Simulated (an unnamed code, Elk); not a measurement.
Do two all-electron codes agree on Ca?

```xyz
1
Lattice="-2.2400 2.2400 2.2400 2.2400 -2.2400 2.2400 2.2400 2.2400 -2.2400" Properties=species:S:1:pos:R:3 pbc="T T T"
Ca    0.0000    0.0000    0.0000
```

The conventional cell has a = 4.480 Å, b = 4.480 Å, c = 4.480 Å, α = 90.00°, β = 90.00°, γ = 90.00°. Ca (atom 1) is surrounded by 8 Ca at 3.88 Å.

The cell is a measured one (Crystallography Open Database entry 9011034); the temperature and pressure of the measurement aren't taken into account, and nothing was relaxed. It was measured hot, at 740 K.

All numbers are computed: DFT, PBE, all-electron LAPW, scalar-relativistic (unnamed code); DFT, PBE, all-electron APW+lo, Dirac cores, scalar-relativistic bands (Elk 11.2.3 with local patches).

For LAPW: a Γ-centred 10×10×10 k mesh, Fermi–Dirac smearing of 0.05 eV, basis error target 0.25 meV/atom, no spin polarisation. Elk uses a Γ-centred 9×9×9 k mesh, Fermi–Dirac smearing of 0.0816 eV, R·Kmax = 8 on the mean sphere radius, lmax = 10; local orbitals for empty d or f shells were added to the species files.

Levels are in eV from the Fermi level of each run, named by the unnamed code's filling and matched by band index.

Problem. Give the gap or its absence and band levels at some symmetry points as each program finds them.

Solution. Gap: none at this level of theory (metallic, semimetallic, or a small gap that the functional closes).
| quantity | unnamed code | Elk | difference |
| --- | --- | --- | --- |
| third level below zero at P (0.250, 0.250, 0.250) | -23.215 | -23.194 | +0.021 |
| lowest empty level at P (0.250, 0.250, 0.250) | 0.324 | 0.336 | +0.012 |
| third level below zero at Γ (0.000, 0.000, 0.000) | -23.162 | -23.141 | +0.021 |
| highest filled level at Γ (0.000, 0.000, 0.000) | -3.960 | -3.952 | +0.008 |
| lowest empty level at Γ (0.000, 0.000, 0.000) | 2.187 | 2.199 | +0.012 |
| third level below zero at N (0.000, 0.000, 0.500) | -23.161 | -23.140 | +0.021 |
| highest filled level at N (0.000, 0.000, 0.500) | -0.087 | -0.074 | +0.013 |
| lowest empty level at N (0.000, 0.000, 0.500) | 1.298 | 1.310 | +0.012 |

Problem. How closely do the listed levels (all under 8 eV) agree, and where least?

Solution. On average within 15 meV; the largest difference is 21 meV, for the third level below zero at P (0.250, 0.250, 0.250). Mesh, smearing or basis can differ between the runs, so the differences give a measure of numerical error and don't rank the programs.

Wall-clock times: unnamed code, 3.6 s on one thread (processor not recorded). Some hosts were shared, so the times are rough. The unnamed code was a development build.
